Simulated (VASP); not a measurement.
# CdTe: single point with PBEsol

The system is CdTe.

```
Cd Te
1.0
     4.54518    0.00000    0.00000
    -2.27259    3.93625    0.00000
     0.00000    0.00000    7.41885
Cd Te
2 2
Direct
  0.33333 0.66667 0.00000
  0.66667 0.33333 0.50000
  0.33333 0.66667 0.38500
  0.66667 0.33333 0.88500
```

Measurements of this composition are mostly on another form, of space group No. 216.

The cell isn't the ideal one: S replaced by Te, lengths x 1.080, strained and moved within the space group.

```
Program             : VASP 6.6.1
Task                : single point
Functional          : PBEsol
Potentials or basis : VASP PAW PBE potentials, release 64 (Cd, Te)
Cutoff              : 520 eV
k mesh              : 9 × 9 × 4
Occupations         : gaussian, width 0.02 eV
Spin                : no spin polarisation
```

| Property | Result |
| --- | --- |
| Pressure | 1.6 GPa |
| Largest force | 0.307 eV/Å |
| Band gap on the k mesh | 0.81 eV, direct |

Forces in eV/Å, atoms in the order of the input:
```
Cd   0.000  0.000  0.307
Cd   0.000  0.000  0.307
Te   0.000  0.000 -0.307
Te   0.000  0.000 -0.307
```

Stress tensor (GPa, compression positive):
```
2.13 0.00 0.00
0.00 2.13 0.00
0.00 0.00 0.49
```

Levels at points of the mesh, in eV from the valence-band top:
| k point | band 16 | band 17 | band 18 | band 19 | band 20 | band 21 |
| --- | --- | --- | --- | --- | --- | --- |
| (0.00, 0.00, 0.00) | -0.03 | -0.03 | 0.00 | 0.81 | 1.43 | 4.45 |
| (0.00, 0.00, 0.50) | -0.46 | -0.46 | -0.46 | 1.91 | 1.91 | 4.89 |

Wall time 97 s on 1 thread of Intel(R) Xeon(R) Platinum 8488C (Sapphire Rapids), on a shared host, peak memory 0.32 GiB.

Caveat: the PAW data sets were made with another functional, which shifts forces and pressure a little; spin-orbit coupling is left out, which moves the levels of the heavy elements.
